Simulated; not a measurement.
# SiTe2 (P-3m1): reference runs

How does SiTe2 come out in PBEsol? The cell is run as given and disturbed.

All numbers are computed with an electronic-structure code; they aren't measurements. Logs are shortened: lines on timing, memory, paths and dates and some standing lists are left out, and cuts for length are marked.

## 1. The crystal as given

It takes space group P-3m1 (No. 164, trigonal). Conventional cell: a = 3.800 Å, b = 3.800 Å, c = 7.079 Å, α = 90.00°, β = 90.00°, γ = 120.00°. Te (site symmetry 3m) has 3 Si at 2.72 Å as nearest neighbours. Si (site symmetry -3m) is surrounded by 6 Te at 2.72 Å.

The cell comes from a database or a generator and needn't be the stable form of this composition.

## 2. Single point, PBEsol

File input.yaml:

```yaml
crystal:
  lattice:
    - [3.8004703723, 0.0, 0.0]
    - [-1.9002351861, 3.2913038887, 0.0]
    - [0.0, 0.0, 7.0790864]
  atoms:
    - { symbol: Te, position: [0.6666666667, 0.3333333333, 0.2265916] }
    - { symbol: Te, position: [0.3333333333, 0.6666666667, 0.7734084] }
    - { symbol: Si, position: [0.0, 0.0, 0.0] }
kpoints:
  mp_grid: { grid: [8, 8, 4] }
scf:
  occupations: { method: fermi_dirac, width: 0.05 }
hamiltonian:
  xc: pbesol
  pseudopotentials: { kind: all_electron, lapw: { basis_error: 0.001 } }
output:
  forces: true
  stress: true
  eigenvalues: true
  populations: true
```

Potentials or basis: all-electron LAPW, scalar-relativistic.

Run with:

```
$ dft run input.yaml --threads 2 --pin off --max-ram 8192MiB --backend cpu --events-out ev --progress --plain --runs-dir out
```

What it wrote:

```text
Warning: RAYON_NUM_THREADS=2 ignored (pool sized by the plan → 2); use --threads N
Te: projections on atomic orbitals take those of the free atom 1s2 2s2 2p6 3s2 3p6 3d10 4s2 4p6 4d10 5s2 5p4, of charge +0.00 (hamiltonian.pseudopotentials.projection_atoms)
Si: projections on atomic orbitals take those of the free atom 1s2 2s2 2p6 3s2 3p2, of charge +0.00 (hamiltonian.pseudopotentials.projection_atoms)
LAPW: plane waves up to 7.288 Å⁻¹, error target 1.0e-3 eV per atom; small_component_spin mean_spin; Si in spheres of 1.207 Å, 12 of its electrons in bands, Dirac shells []; Te in spheres of 1.511 Å, 24 of its electrons in bands, Dirac shells [] (how accurate: hamiltonian.pseudopotentials.lapw.basis_error, Limitations)
Engine: dft, aarch64-unknown-linux-gnu
Pseudopotentials: kind: all_electron
Pseudopotential: Te, LAPW, valence charge 24, lapw/all_electron/scalar/gaussian/Te, Koelling and Harmon's equation, gaussian nucleus
Pseudopotential: Si, LAPW, valence charge 12, lapw/all_electron/scalar/gaussian/Si, Koelling and Harmon's equation, gaussian nucleus
Functional definition: PBEsol
  exchange = pbesol_x
  correlation = pbesol_c
Crystal: 3 atoms, lattice volume = 88.549 Å³
Basis set: ecut = 202.34036551584617 eV, 575 PW (Γ), exchange–correlation at level 2
Bands: 36, of which v1, the nominal top of the filled ones, is band 30 counted from 1 (29 counted from 0)
Symmetry: 12 space group operations
Space group: P-3m1 (ITA 164), of the structure as read, at distance tolerance 4.5e-5 Å
k-points: 35 of 256
Non-local potential: Te, projectors of the file, none
Non-local potential: Si, projectors of the file, none
Initial density: superposition of atomic densities (chi_scale 0.1, normalization cell, long waves kept (reshape's long-wave potential 0.09 eV rms))
Initial wavefunctions: plane waves of lowest kinetic energy (no species holds an atomic orbital)
Functional: x = pbesol(κ = 0.804, μ = 0.12345679012345678), c = pbesol(β = 0.046)
iter 1 solved again at ethr=6.62e-4 eV; its pass at ethr=1.00e-1 eV (dr2=3.97e-1 eV) is discarded
SCF iter   1: F=—  HF=-377489.890817 eV  |F-HF|=—  |Δ(HF+E_count)|=         —  Δρ=1.56e-2  dr2=3.99e-1  ethr=6.62e-4  ⟨swp⟩=2.4  Hψ=8396  notcnv=0
preconditioner: auto → LDOS  [metal: Δε(μ)=0.038 eV  Ē_g=9.424 eV  σ=0.050 eV  W_gap=0.19  n_scr=22 (ndim 8)  ℏωp=15.8 eV  f_vac=0.145  D(μ)=1.41/eV (n_scr^D=2)  β→1.0]
SCF iter   2: F=—  HF=-377489.856208 eV  |F-HF|=—  |Δ(HF+E_count)|=   3.46e-2  Δρ=7.12e-3  dr2=2.52e-1  ethr=6.62e-4  ⟨swp⟩=3.0  Hψ=4241  notcnv=0
SCF iter   3: F=—  HF=-377489.808633 eV  |F-HF|=—  |Δ(HF+E_count)|=   4.76e-2  Δρ=2.62e-3  dr2=2.79e-2  ethr=4.21e-4  ⟨swp⟩=3.0  Hψ=4068  notcnv=0
iter 4 solved again at ethr=9.16e-7 eV; its pass at ethr=4.64e-5 eV (dr2=5.49e-4 eV) is discarded
SCF iter   4: F=—  HF=-377489.800371 eV  |F-HF|=—  |Δ(HF+E_count)|=         —  Δρ=4.73e-4  dr2=5.52e-4  ethr=9.16e-7  ⟨swp⟩=2.0  Hψ=6408  notcnv=0
the basis was enlarged: its passes take 280.5 KiB over the memory plan, 2 of 2 planned eigensolver slots
SCF iter   5: F=—  HF=-377489.800272 eV  |F-HF|=—  |Δ(HF+E_count)|=   9.89e-5  Δρ=1.19e-4  dr2=1.34e-5  ethr=9.16e-7  ⟨swp⟩=2.1  Hψ=3687  notcnv=0
SCF iter   6: F=—  HF=-377489.800273 eV  |F-HF|=—  |Δ(HF+E_count)|=   1.35e-6  Δρ=2.18e-5  dr2=3.19e-7  ethr=2.23e-8  ⟨swp⟩=2.6  Hψ=3718  notcnv=0
SCF iter   7: F=-377489.800273 eV  HF=-377489.800273 eV  |F-HF|=2.32e-8  |Δ(HF+E_count)|=   6.78e-8  Δρ=6.14e-6  dr2=2.89e-8  ethr=5.31e-10  ⟨swp⟩=2.9  Hψ=3779  notcnv=0
SCF 1 converged in 7 iterations: F = -377489.800273 eV  dr2 = 2.89e-8
SCF converged after 7 iterations
Free energy (F): -377489.800273 eV
Harris-Foulkes:  -377489.800273 eV  (|F-HF|=2.32e-8)
Internal energy: -377489.788960 eV  (E = F + TS)
E sigma→0 (E₀):  -377489.794617 eV
Entropy (-TS):   -0.011313 eV (-3.771 meV/atom)
Fermi energy:    9.468200 eV
--- Per-component energies (eV) ---
  E_band       = -3005.771904
  E_kinetic    = 398209.612745
  E_xc         = -9976.317922
  E_electrostatic = -765723.083784  (all electrons and nuclei)
  E_smearing   = -0.011313  (= −TS)
  E_closure    = 0.000000  (closes the sum)
  E_atoms      = -377477.076869  (free atoms, spherical and without spin; not in F)
  Σ components = -377489.800273   (vs F -377489.800273, Δ=0.00e0)
  Basis errors (estimates in eV, not in F): energy 4.5e-4 per atom: plane waves 4.0e-4 (2.2e-4 summed), levels above the bands 1.7e-59, relativity 2.3e-9, radial functions 4.7e-5, core shells 4.8e-10; eigenvalues (radial functions only) 1.7e-6; not estimated: angular momenta, meshes, grids; target (lapw.basis_error) 1.0e-3; muffin-tin radii Si 1.207 Å, Te 1.511 Å
--- Forces (eV/Å), atoms counted from 1 ---
  atom   1  Te    -0.00000000    -0.00000000     0.08007733
  atom   2  Te     0.00000000     0.00000000    -0.08007733
  atom   3  Si     0.00000000     0.00000000     0.00000000
  max |Σ_I F_I| component: 4.63e-18 eV/Å
--- Stress (GPa, compression-positive) ---
       -2.234468      -0.000000      -0.000000
       -0.000000      -2.234468      -0.000000
       -0.000000      -0.000000      -0.145672
  P = ⅓ Tr σ = -1.5382 GPa (-15.382 kbar)
--- Band table (eV; the first three rows and the last of 35) ---
  k-point 0: bands = ["-149.5237", "-149.5237", "-125.0411", "-99.6437", "-99.6437", "-99.6437", "-99.6437", "-99.5958", "-99.5958", "-81.3364", "-81.3364", "-81.3336", "-27.1012", "-27.1012", "-27.1008", "-27.1008", "-27.0600", "-27.0600", "-27.0573", "-27.0573", "-27.0473", "-27.0457", "-3.9677", "-2.0123", "3.0839", "8.5069", "8.8410", "8.8410", "9.3840", "9.3840", "10.3781", "12.5319", "12.7750", "12.7750", "14.3129", "16.1399"]
  k-point 1: bands = ["-149.5237", "-149.5237", "-125.0411", "-99.6437", "-99.6437", "-99.6437", "-99.6437", "-99.5958", "-99.5958", "-81.3364", "-81.3364", "-81.3337", "-27.1012", "-27.1012", "-27.1008", "-27.1008", "-27.0600", "-27.0600", "-27.0574", "-27.0574", "-27.0472", "-27.0458", "-3.9371", "-2.1012", "3.3883", "7.6486", "8.8318", "8.8318", "9.4099", "9.4099", "10.8729", "12.4372", "12.7096", "12.7096", "15.1160", "16.0729"]
  k-point 2: bands = ["-149.5237", "-149.5237", "-125.0411", "-99.6437", "-99.6437", "-99.6437", "-99.6437", "-99.5958", "-99.5958", "-81.3364", "-81.3364", "-81.3337", "-27.1012", "-27.1012", "-27.1008", "-27.1008", "-27.0599", "-27.0599", "-27.0575", "-27.0575", "-27.0470", "-27.0460", "-3.9043", "-2.1893", "3.7607", "6.9272", "8.8232", "8.8232", "9.4356", "9.4356", "11.1595", "12.3628", "12.6457", "12.6457", "16.0109", "16.0109"]
  k-point 34: bands = ["-149.5237", "-149.5237", "-125.0411", "-99.6438", "-99.6438", "-99.6437", "-99.6437", "-99.5958", "-99.5958", "-81.3364", "-81.3364", "-81.3337", "-27.0983", "-27.0977", "-27.0950", "-27.0948", "-27.0631", "-27.0613", "-27.0608", "-27.0587", "-27.0416", "-27.0414", "-1.3102", "-1.1365", "1.4435", "4.5555", "4.9492", "5.6382", "8.2594", "8.4983", "10.4671", "12.7384", "12.8425", "13.9328", "15.0923", "16.9507"]
--- Löwdin populations: 3 sites ---
  site symbol       q [e]
     0     Te     51.9268
     1     Te     51.9268
     2     Si     13.9655
  spilling = 0.001533 (of n_electrons = 118.000000)
```

It took 7.7 s on 2 threads of Arm Neoverse V2, shared host; peak memory 0.37 GiB.

What came out:

```yaml
Free_energy: -377489.8003 eV
Pressure: -1.5 GPa
Largest_force: 0.080 eV/Å
Band_gap_on_the_k_mesh: none (metal or under the smearing width)
```

Forces on the atoms (eV/Å):
```
Te   0.000  0.000  0.080
Te   0.000  0.000 -0.080
Si   0.000  0.000  0.000
```

Levels at points of the mesh, in eV from the Fermi level:
```csv
k point,band 26,band 27,band 28,band 29,band 30,band 31,band 32,band 33,band 34,band 35
"(0.00, 0.00, 0.00)",-0.96,-0.63,-0.63,-0.08,-0.08,0.91,3.06,3.31,3.31,4.84
"(0.00, 0.00, -0.50)",-2.54,-0.65,-0.65,-0.03,-0.03,1.69,2.89,3.18,3.18,6.54
"(0.00, -0.50, 0.00)",-5.28,-3.22,-2.83,-1.74,-0.46,-0.18,2.84,3.91,4.25,5.29
"(0.00, -0.50, -0.50)",-5.47,-2.78,-2.65,-1.22,-0.70,-0.62,2.68,3.54,3.92,4.72
```

Caveat: this functional lacks dispersion, which binds the layers, so the pressure and a relaxed spacing across them are unreliable.

## 3. Single point, PBEsol (atoms moved at random, drawn with an rms of 0.05 Å)

input.yaml: that of step 2 with these lines changed.

```diff
@@ -6,5 +6,5 @@
   atoms:
-    - { symbol: Te, position: [0.6666666667, 0.3333333333, 0.2265916] }
-    - { symbol: Te, position: [0.3333333333, 0.6666666667, 0.7734084] }
-    - { symbol: Si, position: [0.0, 0.0, 0.0] }
+    - { symbol: Te, position: [0.685669, 0.344605, 0.229541] }
+    - { symbol: Te, position: [0.317373, 0.660139, 0.772352] }
+    - { symbol: Si, position: [0.00317, 0.00467, -0.000447] }
 kpoints:
```

Potentials or basis: all-electron LAPW, scalar-relativistic.

Run with:

```
$ dft run input.yaml --threads 2 --pin off --max-ram 8192MiB --backend cpu --events-out ev --progress --plain --runs-dir out
```

Wall time 47 s (2 threads of Arm Neoverse V2, shared host); peak memory 0.65 GiB.

Results (log left out):

```yaml
Free_energy: -377489.7893 eV
Pressure: -1.9 GPa
Largest_force: 0.198 eV/Å
Band_gap_on_the_k_mesh: none (metal or under the smearing width)
```

Forces on the atoms (eV/Å):
```
Te  -0.151 -0.076 -0.092
Te   0.163  0.112  0.004
Si  -0.012 -0.036  0.087
```

Stress tensor (GPa, compression positive):
```
-2.58 -0.38 -0.86
-0.38 -2.14 -0.51
-0.86 -0.51 -0.91
```

Levels at points of the mesh, in eV from the Fermi level:
```tsv
k point	band 28	band 29	band 30	band 31	band 32	band 33
(0.00, 0.00, 0.00)	-0.39	-0.07	-0.06	0.87	2.88	3.27
(0.00, 0.00, -0.50)	-0.43	-0.02	-0.01	1.69	2.75	3.08
(0.00, -0.50, 0.00)	-2.76	-1.73	-0.51	-0.12	2.78	3.78
(0.00, -0.50, -0.50)	-2.63	-1.26	-0.78	-0.54	2.62	3.49
(-0.50, 0.00, 0.00)	-2.85	-1.99	-0.51	-0.18	2.74	4.03
(-0.50, 0.00, -0.50)	-2.58	-1.31	-0.78	-0.68	2.54	3.55
(-0.50, -0.50, 0.00)	-2.76	-1.73	-0.51	-0.12	2.78	3.79
(-0.50, -0.50, -0.50)	-2.63	-1.26	-0.79	-0.54	2.62	3.48
```
